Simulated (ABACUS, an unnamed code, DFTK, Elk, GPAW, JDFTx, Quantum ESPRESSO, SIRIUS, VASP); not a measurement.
**TaN: 10 runs at one level of theory**

```
CELL_PARAMETERS angstrom
0.00000 2.21132 2.21132
2.21132 0.00000 2.21132
2.21132 2.21132 0.00000
ATOMIC_POSITIONS crystal
Ta 0.50000 0.50000 0.50000
N 0.00000 0.00000 0.00000
```

The cell comes from a database or a generator and needn't be the stable form of this composition.

Alike in all runs: task equation of state; functional PBE; k mesh 10 × 10 × 10; occupations fermi-dirac, width 0.05 eV; no spin polarisation; no spin-orbit coupling.

```
                                     program and potentials  plane-wave cutoff (eV)  notes  equilibrium volume (Å³/atom)  bulk modulus (GPa)
SIRIUS, PseudoDojo 0.4.1 PBE standard (scalar relativistic)                    1152      -                         10.76               328.7
                  Quantum ESPRESSO, SSSP 1.3 efficiency PBE                     816      -                         10.76               331.0
                       VASP, PBE PAW files N, Ta_pv, 520 eV                     520      -                         10.80               330.1
                      JDFTx, PseudoDojo-SR-PBE-0.5-standard                    1143      -                         10.76               328.7
   ABACUS, PseudoDojo NC SR 0.4.1 PBE standard, plane waves                    1143      -                         10.76               328.6
                     unnamed, unnamed-code PAW (earlier soft set)                     420      -                         10.76               330.1
            unnamed, all-electron LAPW, scalar-relativistic                       -      -                         10.77               327.2
                      Elk, all-electron APW+lo, large basis                       -      -                         10.77               326.9
                 GPAW, GPAW PAW data sets (gpaw-data 1.2.1)                     800      -                         10.78               331.5
               DFTK, PseudoDojo SR PBE 0.4.1 standard (PBE)                    1143      -                         10.76               328.7
```

The equilibrium volume spans 10.76 (SIRIUS, PseudoDojo 0.4.1 PBE standard (scalar relativistic)) to 10.80 Å³/atom (VASP, PBE PAW files N, Ta_pv, 520 eV), with all-electron results at 10.77. The bulk modulus spans 326.9 (Elk, all-electron APW+lo, large basis) to 331.5 GPa (GPAW, GPAW PAW data sets (gpaw-data 1.2.1)), with all-electron results at 326.9 to 327.2.

Differences between rows come from potentials, basis sets and numerical settings, since the functional is the same but for its coding. Runs on potential files found faulty are left out.

Timing (inputs of 2 atoms): PBE equation of state in the unnamed code (2 runs), 7.3 to 66 s each on one thread. Each time covers all that its run computed. The hosts were shared with other jobs. The unnamed code was a development build.
